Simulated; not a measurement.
# LaBi (Fm-3m): a series of runs

The runs below take LaBi through single point, equation of state, with r2SCAN.

Everything below comes from runs of the program. Logs are shortened: lines on timing, memory, paths and dates and some standing lists are left out, and cuts for length are marked.

**Measured values to compare with.**

From “Tuning the electronic and the crystalline structure of LaBi by pressure”, 2016, arxiv:1607.03560, for a powder of LaBi: bulk modulus 52 ± 1 GPa.

How close the calculation comes is told below.

## (1) Starting point

The structure is cubic, space group Fm-3m (No. 225). The conventional cell has a = 6.565 Å, b = 6.565 Å, c = 6.565 Å, α = 90.00°, β = 90.00°, γ = 90.00°. Bi (site symmetry m-3m) has 6 La at 3.28 Å as nearest neighbours. La (site symmetry m-3m) is surrounded by 6 Bi at 3.28 Å.

## (2) Single point, r2SCAN, 33.25 Å³/atom (volume scaled by 0.94)

Contents of input.yaml:

```yaml
crystal:
  lattice:
    - [0.0, 3.2154914019, 3.2154914019]
    - [3.2154914019, 0.0, 3.2154914019]
    - [3.2154914019, 3.2154914019, 0.0]
  atoms:
    - { symbol: Bi, position: [0.5, 0.5, 0.5] }
    - { symbol: La, position: [0.0, 0.0, 0.0] }
hamiltonian:
  xc: r2scan
  pseudopotentials: { kind: paw }
kpoints:
  mp_grid: { grid: [7, 7, 7] }
scf:
  occupations: { method: fermi_dirac, width: 0.05 }
output:
  forces: true
  stress: true
  eigenvalues: true
```

Potentials or basis: built-in PAW.

On the command line:

```
$ dft run input.yaml --threads 2 --pin off --max-ram 5632MiB --backend cpu --events-out ev --progress --plain --runs-dir out
```

Standard output:

```text
Warning: RAYON_NUM_THREADS=2 ignored (pool sized by the plan → 2); use --threads N
Engine: dft, aarch64-unknown-linux-gnu
Pseudopotentials: kind: paw
Pseudopotential: Bi, paw, valence charge 15, recommended cutoff 500 eV (meta_gga), Bi.paw
Pseudopotential: La, paw, valence charge 11, recommended cutoff 500 eV (meta_gga), La.paw
Functional definition: r2SCAN
  parameter k0 = 0.174
  parameter k1 = 0.065
  parameter a1 = 4.9479
  exchange = r2scan_x(k0 = k0, k1 = k1, a1 = a1)
  correlation = r2scan_c
Crystal: 2 atoms, lattice volume = 66.492 Å³
Basis set: ecut = 500 eV, 1687 PW (Γ), exchange–correlation on 144×144×144 points (64 copies of the dense FFT grid, shifted against one another)
Bands: 17, of which v1, the nominal top of the filled ones, is band 13 counted from 1 (12 counted from 0)
Symmetry: 48 space group operations
Space group: Fm-3m (ITA 225), of the structure as read, at distance tolerance 4.1e-5 Å
k-points: 20 of 343
Non-local potential: Bi, projectors of the file, l = 0: 2, l = 1: 2, l = 2: 2, l = 3: 2
Non-local potential: La, projectors of the file, l = 0: 3, l = 1: 2, l = 2: 2, l = 3: 3
PAW form: soft (Blöchl's): semilocal exchange-correlation on the pseudo side does not see the compensation charge
PAW frozen core: Bi, regenerated for the run's functional (the file was generated under x = pbe(κ = 0.804, μ = 0.2195149727645171), c = pbe(β = 0.06672455060314922))
PAW frozen core: La, regenerated for the run's functional (the file was generated under x = pbe(κ = 0.804, μ = 0.2195149727645171), c = pbe(β = 0.06672455060314922))
PAW one-centre angular grid: Bi, 590 points (default); XC on 160 Gauss nodes
PAW one-centre angular grid: La, 974 points (default); XC on 160 Gauss nodes
Initial density: superposition of atomic densities (neutral atoms: chi_scale 0, normalization atom), corrected by the library's trained network
Initial wavefunctions: pseudopotential atomic-orbital guess
Functional: x = r2scan, c = r2scan; τ floored in thin density (d = 2e-4 eV/Å³)
SCF iter   1: F=—  HF=-18678.180128 eV  |F-HF|=—  |Δ(HF+E_count)|=         —  Δρ=8.51e-3  dr2=1.01e-1  dr2_τ=7.08e-3  ethr=1.77e-3  ⟨swp⟩=4.5  Hψ=1588  notcnv=0
preconditioner: auto → none  [insulator: Δε(μ)=0.414 eV  Ē_g=11.946 eV  σ=0.050 eV  W_gap=0.83  n_scr=14 (ndim 8)  ℏωp=17.0 eV  f_vac=0.000  D(μ)=0.30/eV (n_scr^D=0)  ε∞_Penn≈3.0]
SCF iter   2: F=—  HF=-18678.213593 eV  |F-HF|=—  |Δ(HF+E_count)|=   3.35e-2  Δρ=2.43e-3  dr2=5.12e-3  dr2_τ=1.41e-3  ethr=3.88e-4  ⟨swp⟩=3.4  Hψ=925  notcnv=0
SCF iter   3: F=—  HF=-18678.213102 eV  |F-HF|=—  |Δ(HF+E_count)|=   4.91e-4  Δρ=1.27e-3  dr2=6.57e-4  dr2_τ=3.94e-5  ethr=1.97e-5  ⟨swp⟩=2.3  Hψ=677  notcnv=0
SCF iter   4: F=—  HF=-18678.213773 eV  |F-HF|=—  |Δ(HF+E_count)|=   6.71e-4  Δρ=3.62e-4  dr2=1.05e-4  dr2_τ=2.28e-6  ethr=2.53e-6  ⟨swp⟩=2.0  Hψ=589  notcnv=0
SCF iter   5: F=—  HF=-18678.213751 eV  |F-HF|=—  |Δ(HF+E_count)|=   2.19e-5  Δρ=7.51e-5  dr2=7.02e-6  dr2_τ=5.42e-8  ethr=4.04e-7  ⟨swp⟩=2.0  Hψ=577  notcnv=0
SCF iter   6: F=—  HF=-18678.213745 eV  |F-HF|=—  |Δ(HF+E_count)|=   5.70e-6  Δρ=3.26e-5  dr2=1.34e-6  dr2_τ=1.52e-8  ethr=2.70e-8  ⟨swp⟩=2.0  Hψ=592  notcnv=0
SCF iter   7: F=—  HF=-18678.213745 eV  |F-HF|=—  |Δ(HF+E_count)|=   5.31e-8  Δρ=1.04e-5  dr2=1.38e-7  dr2_τ=8.08e-10  ethr=5.16e-9  ⟨swp⟩=2.1  Hψ=466  notcnv=0
SCF iter   8: F=-18678.213745 eV  HF=-18678.213745 eV  |F-HF|=6.40e-10  |Δ(HF+E_count)|=   1.40e-8  Δρ=1.39e-6  dr2=1.52e-9  dr2_τ=6.73e-11  ethr=3.85e-10  ⟨swp⟩=6.2  Hψ=1733  notcnv=0
SCF 1 converged in 8 iterations: F = -18678.213745 eV  dr2 = 1.52e-9
SCF converged after 8 iterations
Free energy (F): -18678.213745 eV
Harris-Foulkes:  -18678.213745 eV  (|F-HF|=6.40e-10)
Internal energy: -18678.211243 eV  (E = F + TS)
E sigma→0 (E₀):  -18678.212494 eV
Entropy (-TS):   -0.002503 eV (-1.251 meV/atom)
Fermi energy:    11.053360 eV
--- Per-component energies (eV) ---
  E_band       = -134.859293
  E_kinetic    = 498.088792
  E_local      = -1872.840669  (includes V_loc(G=0)·N_el)
  E_nonlocal   = 652.376558
  E_hartree    = 623.017007
  E_xc         = -273.899508
  E_vxc        = -317.897603  (∫ρ·V_xc dr)
  E_paw        = -16127.277053  (= ΣΔE_a)
  E_vpaw       = -359.444652  (= ΣTr[D̂ρ^β])
  E_aug_tail   = -0.000267  (compensation charges beyond the density's cutoff)
  E_vtau       = 18.824422  (kinetic-family band-sum trace: ∫τ·v_τ [+ j·A + Jᵃ·Aᵃ] dr)
  E_ewald      = -2178.620161
  E_core_change = 0.944060  (= ΣΔE_core)
  E_smearing   = -0.002503  (= −TS)
  E_closure    = 0.000000  (closes the sum)
  Σ components = -18678.213745   (vs F -18678.213745, Δ=0.00e0)
--- Forces (eV/Å), atoms counted from 1 ---
  atom   1  Bi     0.00000000    -0.00000000    -0.00000000
  atom   2  La    -0.00000000     0.00000000     0.00000000
  max |Σ_I F_I| component: 9.41e-29 eV/Å
--- Stress (GPa, compression-positive) ---
        6.705581       0.000000       0.000000
       -0.000000       6.705581      -0.000000
        0.000000       0.000000       6.705581
  P = ⅓ Tr σ = 6.7056 GPa (67.056 kbar)
--- Band table (eV; the first three rows and the last of 20) ---
  k-point 0: bands = ["-22.5636", "-11.2859", "-11.2859", "-11.2198", "-11.2198", "-11.2198", "-5.7927", "-5.7927", "-5.7927", "0.0471", "11.3681", "11.3681", "11.3681", "12.5587", "12.5587", "12.5587", "13.3817"]
  k-point 1: bands = ["-22.5588", "-11.2914", "-11.2914", "-11.2198", "-11.2182", "-11.2182", "-5.8907", "-5.7808", "-5.7808", "0.2815", "10.2214", "10.6727", "10.6727", "12.6415", "12.7989", "12.7989", "13.5845"]
  k-point 2: bands = ["-22.5479", "-11.3043", "-11.3043", "-11.2200", "-11.2142", "-11.2142", "-6.0935", "-5.7542", "-5.7542", "0.8284", "8.6488", "9.7634", "9.7634", "12.8250", "13.2609", "13.2609", "13.7373"]
  k-point 19: bands = ["-22.5341", "-11.3020", "-11.2718", "-11.2171", "-11.2125", "-11.2036", "-6.0216", "-6.0036", "-5.8570", "0.8700", "8.9172", "9.4928", "9.6633", "12.8653", "13.3036", "13.6279", "13.6628"]
```

It took 2.7 s on 2 threads of Arm Neoverse V2, shared host; peak memory 0.55 GiB.

Results:

| Item | Value |
| --- | --- |
| Free energy | -18678.2137 eV |
| Pressure | 6.7 GPa |
| Band gap on the k mesh | none (metal or under the smearing width) |

Caveat: the magnetic or orbital state may not be the lowest; spin-orbit coupling is left out, which moves the levels of the heavy elements; the PAW data sets come from PBE, with cores solved anew for the run's functional, which leaves a small shift of forces and pressure.

## (3) Single point, r2SCAN, 33.95 Å³/atom (volume scaled by 0.96)

input.yaml: that of step 2 with these lines changed.

```diff
@@ -2,5 +2,5 @@
   lattice:
-    - [0.0, 3.2154914019, 3.2154914019]
-    - [3.2154914019, 0.0, 3.2154914019]
-    - [3.2154914019, 3.2154914019, 0.0]
+    - [0.0, 3.2381364536, 3.2381364536]
+    - [3.2381364536, 0.0, 3.2381364536]
+    - [3.2381364536, 3.2381364536, 0.0]
   atoms:
@@ -19 +19,5 @@
   eigenvalues: true
+  write_density: true
+  write_potential: true
+  elf: true
+  volumetric_format: npy
```

Potentials or basis: built-in PAW.

On the command line:

```
$ dft run input.yaml --threads 2 --pin off --max-ram 5632MiB --backend cpu --events-out ev --progress --plain --runs-dir out
```

Wall time 3.2 s (2 threads of Arm Neoverse V2, shared host); peak memory 0.55 GiB.

Results (log left out):

```
Free energy            : -18678.2660 eV
Pressure               : 5.1 GPa
Band gap on the k mesh : none (metal or under the smearing width)
```

Caveat: the magnetic or orbital state may not be the lowest; spin-orbit coupling is left out, which moves the levels of the heavy elements; the PAW data sets come from PBE, with cores solved anew for the run's functional, which leaves a small shift of forces and pressure.

## (4) Single point, r2SCAN, 34.66 Å³/atom (volume scaled by 0.98)

Contents of input.yaml:

```yaml
crystal:
  lattice:
    - [0.0, 3.2604691349, 3.2604691349]
    - [3.2604691349, 0.0, 3.2604691349]
    - [3.2604691349, 3.2604691349, 0.0]
  atoms:
    - { symbol: Bi, position: [0.5, 0.5, 0.5] }
    - { symbol: La, position: [0.0, 0.0, 0.0] }
hamiltonian:
  xc: r2scan
  pseudopotentials: { kind: paw }
kpoints:
  mp_grid: { grid: [7, 7, 7] }
scf:
  occupations: { method: fermi_dirac, width: 0.05 }
output:
  forces: true
  stress: true
  eigenvalues: true
```

On the command line:

```
$ dft run input.yaml --threads 2 --pin off --max-ram 5632MiB --backend cpu --events-out ev --progress --plain --runs-dir out
```

It took 2.7 s on 2 threads of Arm Neoverse V2, shared host; peak memory 0.55 GiB.

Results (log left out):

- Free energy: -18678.3051 eV
- Pressure: 3.7 GPa
- Band gap on the k mesh: none (metal or under the smearing width)

Caveat: the magnetic or orbital state may not be the lowest; spin-orbit coupling is left out, which moves the levels of the heavy elements; the PAW data sets come from PBE, with cores solved anew for the run's functional, which leaves a small shift of forces and pressure.

## (5) Single point, r2SCAN, 35.37 Å³/atom

input.yaml: that of step 4 with these lines changed.

```diff
@@ -2,5 +2,5 @@
   lattice:
-    - [0.0, 3.2604691349, 3.2604691349]
-    - [3.2604691349, 0.0, 3.2604691349]
-    - [3.2604691349, 3.2604691349, 0.0]
+    - [0.0, 3.2825, 3.2825]
+    - [3.2825, 0.0, 3.2825]
+    - [3.2825, 3.2825, 0.0]
   atoms:
```

On the command line:

```
$ dft run input.yaml --threads 2 --pin off --max-ram 5632MiB --backend cpu --events-out ev --progress --plain --runs-dir out
```

It took 2.7 s on 2 threads of Arm Neoverse V2, shared host; peak memory 0.55 GiB.

Results (log left out):

```
Free energy            : -18678.3323 eV
Pressure               : 2.5 GPa
Band gap on the k mesh : none (metal or under the smearing width)
```

Caveat: the magnetic or orbital state may not be the lowest; spin-orbit coupling is left out, which moves the levels of the heavy elements; the PAW data sets come from PBE, with cores solved anew for the run's functional, which leaves a small shift of forces and pressure.

## (6) Single point, r2SCAN, 36.08 Å³/atom (volume scaled by 1.02)

input.yaml: that of step 5 with these lines changed.

```diff
@@ -2,5 +2,5 @@
   lattice:
-    - [0.0, 3.2825, 3.2825]
-    - [3.2825, 0.0, 3.2825]
-    - [3.2825, 3.2825, 0.0]
+    - [0.0, 3.3042390441, 3.3042390441]
+    - [3.3042390441, 0.0, 3.3042390441]
+    - [3.3042390441, 3.3042390441, 0.0]
   atoms:
```

Potentials or basis: built-in PAW.

On the command line:

```
$ dft run input.yaml --threads 2 --pin off --max-ram 5632MiB --backend cpu --events-out ev --progress --plain --runs-dir out
```

It took 2.7 s on 2 threads of Arm Neoverse V2, shared host; peak memory 0.55 GiB.

The run converged. Its results:

* Free energy: -18678.3488 eV
* Pressure: 1.3 GPa
* Band gap on the k mesh: none (metal or under the smearing width)

Caveat: the magnetic or orbital state may not be the lowest; spin-orbit coupling is left out, which moves the levels of the heavy elements; the PAW data sets come from PBE, with cores solved anew for the run's functional, which leaves a small shift of forces and pressure.

## (7) Single point, r2SCAN, 36.78 Å³/atom (volume scaled by 1.04)

input.yaml: that of step 6 with these lines changed.

```diff
@@ -2,5 +2,5 @@
   lattice:
-    - [0.0, 3.3042390441, 3.3042390441]
-    - [3.3042390441, 0.0, 3.3042390441]
-    - [3.3042390441, 3.3042390441, 0.0]
+    - [0.0, 3.325695743, 3.325695743]
+    - [3.325695743, 0.0, 3.325695743]
+    - [3.325695743, 3.325695743, 0.0]
   atoms:
```

On the command line:

```
$ dft run input.yaml --threads 2 --pin off --max-ram 5632MiB --backend cpu --events-out ev --progress --plain --runs-dir out
```

It took 2.7 s on 2 threads of Arm Neoverse V2, shared host; peak memory 0.55 GiB.

The run converged. Its results:

```
Free energy            : -18678.3555 eV
Pressure               : 0.2 GPa
Band gap on the k mesh : none (metal or under the smearing width)
```

Caveat: the magnetic or orbital state may not be the lowest; spin-orbit coupling is left out, which moves the levels of the heavy elements; the PAW data sets come from PBE, with cores solved anew for the run's functional, which leaves a small shift of forces and pressure.

## (8) Single point, r2SCAN, 37.49 Å³/atom (volume scaled by 1.06)

input.yaml: that of step 7 with these lines changed.

```diff
@@ -2,5 +2,5 @@
   lattice:
-    - [0.0, 3.325695743, 3.325695743]
-    - [3.325695743, 0.0, 3.325695743]
-    - [3.325695743, 3.325695743, 0.0]
+    - [0.0, 3.3468790896, 3.3468790896]
+    - [3.3468790896, 0.0, 3.3468790896]
+    - [3.3468790896, 3.3468790896, 0.0]
   atoms:
```

On the command line:

```
$ dft run input.yaml --threads 2 --pin off --max-ram 5632MiB --backend cpu --events-out ev --progress --plain --runs-dir out
```

Run time: 2.7 s. Hardware: 2 threads of Arm Neoverse V2, shared host; peak memory 0.55 GiB.

It converged, with:

| Item | Value |
| --- | --- |
| Free energy | -18678.3534 eV |
| Pressure | -0.7 GPa |
| Band gap on the k mesh | none (metal or under the smearing width) |

Caveat: the magnetic or orbital state may not be the lowest; spin-orbit coupling is left out, which moves the levels of the heavy elements; the PAW data sets come from PBE, with cores solved anew for the run's functional, which leaves a small shift of forces and pressure.

## (9) Equation of state, r2SCAN

Potentials or basis: built-in PAW.

No new run: the results of the series are fitted here.

Results:

| Item | Value |
| --- | --- |
| Equilibrium volume | 36.96 Å³/atom |
| Bulk modulus | 51 GPa |
| Pressure derivative of the bulk modulus | 4.1 |

Energy against volume, from the lowest point:
```csv
volume (Å³/atom),energy (meV/atom)
33.246,70.88
33.954,44.77
34.661,25.22
35.368,11.59
36.076,3.36
36.783,0.00
37.490,1.05
```

Caveat: the magnetic or orbital state may not be the lowest; the PAW data sets were made with another functional, which shifts forces and pressure a little; spin-orbit coupling is left out, which moves the levels of the heavy elements.

## (10) Comparison with measurements

Step 9. A measured bulk modulus of LaBi is 52 GPa (powder; “Tuning the electronic and the crystalline structure of LaBi by pressure”, 2016, arxiv:1607.03560); the calculated 51 GPa misses it by -1.9 %. The fit is for a static lattice scaled at fixed shape and fixed fractional positions.
